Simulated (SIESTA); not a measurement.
# CuO (Tenorite) (C2/c) in SIESTA: further runs, part 2 of 2

SIESTA 5.4.2. Earlier steps stand in the parts before.

## Step 3: Band structure, vdW-DF2

Input file CuO.fdf:

```
SystemName                      Tenorite
SystemLabel                     CuO
NumberOfSpecies                 2
NumberOfAtoms                   4
%block ChemicalSpeciesLabel
  1  29 Cu
  2   8 O
%endblock ChemicalSpeciesLabel

LatticeConstant                 1.0 Ang
%block LatticeVectors
     2.3418500000    -1.7113000000     0.0000000000
     2.3418500000     1.7113000000     0.0000000000
    -0.8500274268     0.0000000000     5.0578693947
%endblock LatticeVectors
AtomicCoordinatesFormat         Fractional
%block AtomicCoordinatesAndAtomicSpecies
     0.5000000000     0.0000000000     0.5000000000  1  Cu
     0.0000000000     0.5000000000     0.0000000000  1  Cu
     0.4184000000     0.5816000000     0.7500000000  2  O
     0.5816000000     0.4184000000     0.2500000000  2  O
%endblock AtomicCoordinatesAndAtomicSpecies

%block kgrid.MonkhorstPack
   10   0   0  0.0
    0  10   0  0.0
    0   0   5  0.0
%endblock kgrid.MonkhorstPack
XC.Functional                   VDW
XC.Authors                      LMKLL
PAO.BasisSize                   DZP
PAO.EnergyShift                 0.002 Ry
Mesh.Cutoff                     800 Ry
OccupationFunction              FD
ElectronicTemperature           0.05 eV
MaxSCFIterations                120
SCF.MustConverge                false
SCF.Mixer.Method                Pulay
SCF.Mixer.Weight                0.25
SCF.Mixer.History               8
SCF.DM.Tolerance                5.0e-05
SCF.H.Tolerance                 1.0e-03 eV
WriteForces                     true
Charge.Mulliken                 end
Charge.Hirshfeld                end
Charge.Voronoi                  end
SaveRho                         true
SaveElectrostaticPotential      true
BandLinesScale                  ReciprocalLatticeVectors
%block BandLines
    1    0.000000   0.000000   0.000000  \Gamma
   12   -0.500000  -0.500000   0.000000  Y
    4   -0.524785  -0.524785   0.327510  F
    2   -0.500000  -0.500000   0.500000  L
    4   -0.633508  -0.366492   0.500000  I
    1   -0.366492   0.366492   0.500000  I1
   12    0.000000   0.000000   0.500000  Z
   11   -0.475215  -0.475215   0.672490  F1
    1   -0.500000  -0.500000   0.000000  Y
    4   -0.612732  -0.387268   0.000000  X1
    1   -0.387268   0.387268   0.000000  X
   13    0.000000   0.000000   0.000000  \Gamma
   10   -0.500000   0.000000   0.000000  N
    1   -0.500000   0.000000   0.500000  M
   11    0.000000   0.000000   0.000000  \Gamma
%endblock BandLines
```

Potentials or basis: PseudoDojo 0.4 standard (PBE files), DZP (energy shift 0.002 Ry).

The run is started by

```console
$ siesta CuO.fdf > CuO.out 2>&1
```

Results (log left out):

```yaml
Free_energy: -11254.0719 eV
Pressure: 19.6 GPa
Largest_force: 0.071 eV/Å
Band_gap_on_the_k_mesh: none (metal or under the smearing width)
Hirshfeld_charges: Cu +0.41; O -0.41 e
Voronoi_charges: Cu +0.51; O -0.51 e
```

Forces on the atoms (eV/Å):
```
Cu   0.000  0.000  0.000
Cu   0.000  0.000  0.000
O    0.000  0.071  0.000
O    0.000 -0.071  0.000
```

Stress tensor (GPa, compression positive):
```
20.33  0.00 -2.78
 0.00 16.96  0.00
-2.78  0.00 21.55
```

Levels at the corners of the path, in eV from the Fermi level:
```csv
point,band 23,band 24,band 25,band 26,band 27,band 28
Γ,-2.29,-1.81,0.23,0.95,2.08,6.70
Y,-1.81,-1.30,-0.65,1.07,3.91,8.83
F,-1.41,-1.39,-0.69,0.19,4.79,6.83
L,-1.33,-1.33,-0.45,-0.45,5.78,5.78
I,-1.55,-1.55,-0.31,-0.31,6.36,6.36
I1,-1.55,-1.55,-0.31,-0.31,6.36,6.36
Z,-1.52,-1.52,0.25,0.25,4.32,4.32
F1,-1.41,-1.39,-0.69,0.19,4.79,6.83
Y,-1.81,-1.30,-0.65,1.07,3.91,8.83
X1,-1.48,-1.38,-1.35,0.90,5.34,7.77
X,-1.48,-1.38,-1.35,0.90,5.34,7.77
Γ,-2.29,-1.81,0.23,0.95,2.08,6.70
N,-1.52,-1.48,0.00,0.27,5.34,6.93
M,-1.85,-1.70,-0.12,0.75,5.61,7.17
Γ,-2.29,-1.81,0.23,0.95,2.08,6.70
```

Caveat: semicore shells carry a single zeta, which can move pressures by several GPa and volumes by a few percent; so large a pressure means that the cell lies far from this level's equilibrium, or that cutoff or potentials fall short; the potentials were made for another functional, which shifts forces and pressure; the basis of atomic orbitals isn't converged, which shifts pressures, moduli and gaps; the run has no spin polarisation; semilocal functionals often make such compounds metallic where correlation or magnetic order opens a gap, which also shifts bond lengths.

## Step 4: Band structure, PBE

Edit CuO.fdf of step 3 so:

```diff
@@ -28,5 +28,5 @@
 %endblock kgrid.MonkhorstPack
-XC.Functional                   VDW
-XC.Authors                      LMKLL
-PAO.BasisSize                   DZP
+XC.Functional                   GGA
+XC.Authors                      PBE
+PAO.BasisSize                   SZ
 PAO.EnergyShift                 0.002 Ry
@@ -44,6 +44,2 @@
 Charge.Mulliken                 end
-Charge.Hirshfeld                end
-Charge.Voronoi                  end
-SaveRho                         true
-SaveElectrostaticPotential      true
 BandLinesScale                  ReciprocalLatticeVectors
```

Potentials or basis: PseudoDojo 0.4 standard (PBE files), SZ (energy shift 0.002 Ry).

The run is started by

```console
$ siesta CuO.fdf > CuO.out 2>&1
```

Results (log left out):

```yaml
Free_energy: -11209.6530 eV
Pressure: 16.9 GPa
Largest_force: 0.034 eV/Å
Band_gap_on_the_k_mesh: none (metal or under the smearing width)
```

Forces in eV/Å, atoms in the order of the input:
```
Cu   0.000  0.000  0.000
Cu   0.000  0.000  0.000
O    0.000 -0.034  0.000
O    0.000  0.034  0.000
```

Stress tensor (GPa, compression positive):
```
17.97  0.00 -1.89
 0.00 14.73  0.00
-1.89  0.00 18.04
```

Levels at the corners of the path, in eV from the Fermi level:
```
point  band 21  band 22  band 23  band 24  band 25  band 26  band 27  band 28
    Γ    -2.93    -2.41    -2.36    -1.94     0.30     1.08     1.60    10.22
    Y    -3.65    -3.20    -2.83    -2.37    -1.12     1.22    11.02    12.42
    F    -2.91    -2.49    -2.28    -1.98    -1.02     0.24    10.93    12.19
    L    -2.66    -2.66    -1.80    -1.80    -0.60    -0.60    11.64    11.64
    I    -2.74    -2.74    -2.19    -2.19    -0.44    -0.44    11.33    11.33
   I1    -2.74    -2.74    -2.19    -2.19    -0.44    -0.44    11.33    11.33
    Z    -3.29    -3.29    -1.53    -1.53     0.34     0.34     4.99     4.99
   F1    -2.91    -2.49    -2.28    -1.98    -1.02     0.24    10.93    12.19
    Y    -3.65    -3.20    -2.83    -2.37    -1.12     1.22    11.02    12.42
   X1    -3.30    -2.86    -2.42    -2.11    -1.75     1.05    10.86    12.27
    X    -3.30    -2.86    -2.42    -2.11    -1.75     1.05    10.86    12.27
    Γ    -2.93    -2.41    -2.36    -1.94     0.30     1.08     1.60    10.22
    N    -3.44    -2.57    -2.08    -1.52     0.13     0.34     8.81     9.24
    M    -3.72    -3.11    -2.81    -2.35    -0.41     0.83     8.53    10.57
    Γ    -2.93    -2.41    -2.36    -1.94     0.30     1.08     1.60    10.22
```

Caveat: the basis has no polarisation orbitals; short orbitals over semicore shells can move pressures by several GPa; so large a pressure means that the cell lies far from this level's equilibrium, or that cutoff or potentials fall short; the basis of atomic orbitals isn't converged, which shifts pressures, moduli and gaps; the run has no spin polarisation; semilocal functionals often make such compounds metallic where correlation or magnetic order opens a gap, which also shifts bond lengths.

## Step 5: Equation of state, SVWN5

Input file run.py:

```python
from ase import Atoms
from ase.calculators.siesta import Siesta
from ase.units import Ry, GPa
from ase.eos import EquationOfState

atoms = Atoms(
    ['Cu', 'Cu', 'O', 'O'],
    cell=[
        [2.34185, -1.7113, 0.0],
        [2.34185, 1.7113, 0.0],
        [-0.8500274268, 0.0, 5.0578693947],
    ],
    scaled_positions=[
        [0.5, 0.0, 0.5],
        [0.0, 0.5, 0.0],
        [0.4184, 0.5816, 0.75],
        [0.5816, 0.4184, 0.25],
    ],
    pbc=True,
)

fdf = {
    'SCFMustConverge': False,
    'XC.Mix': ['2', 'LDA LIBXC-00-LDA_X 1.0 0.0', 'LDA LIBXC-00-LDA_C_VWN 0.0 1.0'],
    'OccupationFunction': 'FD',
    'ElectronicTemperature': '0.05 eV',
    'MaxSCFIterations': '120',
    'SCF.Mixer.Method': 'Pulay',
    'SCF.Mixer.Weight': '0.25',
    'SCF.Mixer.History': '8',
    'SCF.DM.Tolerance': '5.0e-05',
    'SCF.H.Tolerance': '1.0e-03 eV',
    'WriteForces': 'true',
    'Charge.Mulliken': 'end',
}
calc = Siesta(
    label="CuO",
    command="siesta < PREFIX.fdf > PREFIX.out",
    pseudo_path="pseudos",
    pseudo_qualifier="",
    xc=('GGA', 'PBE'),
    basis_set="DZP",
    mesh_cutoff=800 * Ry,
    energy_shift=0.002 * Ry,
    kpts=[10, 10, 5],
    spin="non-polarized",
    fdf_arguments=fdf,
)
atoms.calc = calc

cell0 = atoms.cell.copy()
volumes, energies = [], []
for x in [0.94, 0.96, 0.98, 1.0, 1.02, 1.04, 1.06]:
    atoms.set_cell(cell0 * x ** (1 / 3), scale_atoms=True)
    volumes.append(atoms.get_volume() / len(atoms))
    energies.append(atoms.get_potential_energy(force_consistent=True) / len(atoms))
    print(f"V = {volumes[-1]:.5f} A^3/atom   F = {energies[-1]:.6f} eV/atom", flush=True)
v0, e0, b0 = EquationOfState(volumes, energies, eos="birchmurnaghan").fit()
print(f"v0 = {v0:.4f} A^3/atom, e0 = {e0:.5f} eV/atom, B0 = {b0 / GPa:.1f} GPa")
```

Potentials or basis: PseudoDojo 0.4 standard (LDA files), DZP (energy shift 0.002 Ry).

The run is started by

```console
$ python run.py
```

Results (log left out):

```
Equilibrium volume                        : 9.70 Å³/atom
Bulk modulus at fixed shape and positions : 207 GPa
Pressure derivative of the bulk modulus   : 4.8
```

Energy against volume, from the lowest point:
```
volume (Å³/atom)  energy (meV/atom)
           9.527               1.98
           9.730               0.00
           9.932               3.43
          10.135              11.58
          10.338              23.96
          10.540              40.11
          10.743              59.55
```

Caveat: semicore shells carry a single zeta, which can move pressures by several GPa and volumes by a few percent; the cell was scaled at fixed shape and fractional positions, which overstates the stiffness of a crystal with free parameters, most of all of layers and chains; the basis of atomic orbitals isn't converged, which shifts pressures, moduli and gaps; the run has no spin polarisation.

## Step 6: The runs side by side

| task | level | potentials or basis | energy shift | gap on the mesh (eV) | pressure (GPa) | largest force (eV/Å) |
| --- | --- | --- | --- | --- | --- | --- |
| band structure | PBE | PseudoDojo 0.4 standard (PBE files), DZ (energy shift 0.01 Ry) | 0.01 Ry | none | -7.0 | 0.21 |
| band structure | vdW-DF2 | PseudoDojo 0.4 standard (PBE files), DZP (energy shift 0.002 Ry) | 0.002 Ry | none | 19.6 | 0.07 |
| band structure | PBE | PseudoDojo 0.4 standard (PBE files), SZ (energy shift 0.002 Ry) | 0.002 Ry | none | 16.9 | 0.03 |
| equation of state | SVWN5 | PseudoDojo 0.4 standard (LDA files), DZP (energy shift 0.002 Ry) | 0.002 Ry | - | - | - |

Alike in all rows: no spin polarisation; cell as given; k mesh 10 × 10 × 5; smearing fermi-dirac 0.05 eV; grid cutoff 800 Ry.

Caveats: the basis of atomic orbitals isn't converged, which shifts pressures, moduli and gaps; the run has no spin polarisation; semicore shells carry a single zeta, which can move pressures by several GPa and volumes by a few percent (some runs); semilocal functionals often make such compounds metallic where correlation or magnetic order opens a gap, which also shifts bond lengths (some runs); the basis has no polarisation orbitals (some runs); so large a pressure means that the cell lies far from this level's equilibrium, or that cutoff or potentials fall short (some runs); the potentials were made for another functional, which shifts forces and pressure (some runs).

Total energies depend on the potentials used, so only differences within one code and one set of settings carry meaning.
